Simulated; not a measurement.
A plane-wave DFT run (scalar-relativistic PAW potentials unless the input names others): input and command.

```yaml
crystal:
  lattice:
    - [4.6062985803, 0.0, 0.0]
    - [0.0, 4.6063065908, 0.0]
    - [0.0, 0.0, 3.3777919386]
  atoms:
    - { symbol: W, position: [0.0, 0.0, 0.5] }
    - { symbol: W, position: [0.5, 0.5, 0.0] }
    - { symbol: O, position: [0.2995007383, 0.2995016846, 0.5] }
    - { symbol: O, position: [0.7004992617, 0.7004983154, 0.5] }
    - { symbol: O, position: [0.2004992617, 0.7995016846, 0.0] }
    - { symbol: O, position: [0.7995007383, 0.2004983154, 0.0] }
basis:
  ecutwfc: 420
kpoints:
  mp_grid: { grid: [6, 6, 8] }
hamiltonian:
  xc: pbe
  hubbard: { sites: [{ species: W, l: d, u_eff: 6.2 }] }
scf:
  occupations: { method: gaussian, width: 0.02 }
  max_iter: many
output:
  forces: true
  eigenvalues: true
  stress: true
relax:
  adjacent_minimum: "off"
  f_tol: 0.01
  max_steps: 60
  cell: { stress_tol: 0.1 }
```

```bash
dft run input.yaml --threads 1 --pin off --max-ram 2560MiB --backend cpu --events-out ev --progress --plain --runs-dir out
```

Question: What will the program do with this input?

Answer: The program refuses it, because of a value of the wrong type (scf.max_iter: not typed → "many"). Without that key it is accepted.

Abridged log:
```
Error: YAML parse error: error: line 22 column 13: invalid u64
  --> <input>:22:13
   |
20 | scf:
21 |   occupations: { method: gaussian, width: 0.02 }
22 |   max_iter: many
   |             ^ invalid u64
23 | output:
24 |   forces: true
   |
```